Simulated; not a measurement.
The system is BaZn2As2.

```
Ba As Zn
1.0
    -2.05379    2.05379    6.81097
     2.05379   -2.05379    6.81097
     2.05379    2.05379   -6.81097
Ba As Zn
1 2 2
Direct
  0.00000 0.00000 0.00000
  0.36139 0.36139 0.00000
  0.63861 0.63861 0.00000
  0.25000 0.75000 0.50000
  0.75000 0.25000 0.50000
```

The cell is a database's computed one.

Base run:

- Program: an electronic-structure code
- Functional: PBEsol
- Potentials or basis: built-in PAW
- Cutoff: 420 eV (not typed: the program's choice for these potentials)
- k mesh: 9 × 9 × 9
- Occupations: fermi-dirac, width 0.05 eV
- Spin: no spin polarisation

Its results: band gap on the k mesh none (metal or under the smearing width); pressure -1.5 GPa; largest force 0.206 eV/Å.

Problem. The run is repeated on the same cell with these changes: functional from PBEsol to RPBE. What comes out?

Solution. Band gap on the k mesh none (metal or under the smearing width); pressure 3.8 GPa; largest force 0.487 eV/Å.

RPBE binds less tightly than PBEsol, so the same cell stands under more pressure.

Caveats: spin-orbit coupling is left out, which moves the levels of the heavy elements; the PAW data sets come from PBE, with cores solved anew for the run's functional, which leaves a small shift of forces and pressure.

Wall time of the runs with 5 atoms in the input: PBEsol band structure, 8.5 s; RPBE band structure, 8.6 s. They ran on 2 threads of AMD EPYC 9R45 (Zen 5). The times give a sense of scale, and aren't a controlled comparison. The hosts were shared with other jobs. The program was a development build.
